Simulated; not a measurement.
# rocksalt-structured LaTe: a workflow

**What was measured.** A cell as deposited of cubic LaTe (space group Fm-3m), temperature not stated, from the Crystallography Open Database (1966), has a = 6.429 Å and 33.22 Å³/atom.

Method: HSE06, scalar-relativistic; no spin polarisation; PAW, 420 eV, 6×6×6 k-mesh, Gaussian smearing of 0.05 eV. The datasets are the program's generated set soft_2.

The start was a prototype's sites filled with these elements; the Crystallography Open Database holds the compound in this structure.

The start, 1 % over the database's volume:

```cif
data_structure
_symmetry_space_group_name_H-M 'P 1'
_symmetry_Int_Tables_number 1
_cell_length_a 4.5561
_cell_length_b 4.5561
_cell_length_c 4.5561
_cell_angle_alpha 60.000
_cell_angle_beta 60.000
_cell_angle_gamma 60.000
_cell_volume 66.88
loop_
_atom_site_label
_atom_site_type_symbol
_atom_site_fract_x
_atom_site_fract_y
_atom_site_fract_z
_atom_site_occupancy
La1 La 0.50000 0.50000 0.50000 1
Te1 Te 0.00000 0.00000 0.00000 1
```

The runs in order:

| run | level | k-mesh | kind | V (Å³/atom) | P (GPa) | E − E(final) (meV/atom) | gap on the mesh (eV) |
| --- | --- | --- | --- | --- | --- | --- | --- |
| 1 | PBE | 6×6×6 | fixed cell | 33.44 | 1.1 | – | metal |
| 2 | PBE | 6×6×6 | fixed cell | 33.69 | 0.7 | – | metal |
| 3 | PBE | 6×6×6 | fixed cell | 34.09 | 0.0 | – | metal |
| 4 | HSE06 | 6×6×6 | fixed cell | 34.09 | -0.8 | 1.3 | metal |
| 5 | HSE06 | 6×6×6 | fixed cell | 33.90 | -0.5 | 0.5 | metal |
| 6 | HSE06 | 6×6×6 | fixed cell | 33.60 | 0.0 | 0.0 | metal |

The volume is at zero pressure for this level.

The final structure (symmetry read at 0.01 Å). Symmetry: Fm-3m, No. 225, cubic system. The conventional cell has a = 6.454 Å, b = 6.454 Å, c = 6.454 Å, α = 90.00°, β = 90.00°, γ = 90.00°. La (site symmetry m-3m) has 6 Te at 3.23 Å as nearest neighbours. Te (site symmetry m-3m) has 6 La at 3.23 Å as nearest neighbours. (Neighbours are counted to 15 % beyond the shortest distance.)

- At the final geometry the gap, band path included, is zero (metallic).
- The equation of state gives B0 = 60 GPa and B0′ = 4.5.
- The runs in the table took roughly 4 core-minutes.

**Why it comes out so.**

With 27 valence electrons in the calculation's cell and no magnetic order, the bands, two electrons each, can't all be full or empty: band theory demands a metal. (Only strong correlation, outside this picture, could make a Mott insulator of it.) A formal count (La³⁺, Te²⁻) leaves 1 electron a formula unit beyond the anions' closed shells. It goes into the bands above the anion p states, which fits the metal found.

**Against experiment.** HSE06 gives 6.454 Å and 33.60 Å³/atom, +1.2 % in volume (+0.4 % in length) from the database's cell. The static lattice lacks zero-point motion and thermal expansion, roughly 0.6 to 1.5 % in volume at 300 K (room temperature assumed) by Grüneisen's rule, γ·3k_BT/(B0·V0) with γ of 1 to 2.5, so this level's own overestimate is larger than the figure, nearer 1.8 to 2.7 %.

Scalar-relativistic only: spin–orbit splittings of the heavy atoms' levels are missing. Spin polarisation wasn't tried. Pressures of hybrids are less tightly converged. For a metal under a hybrid functional this mesh is coarse.
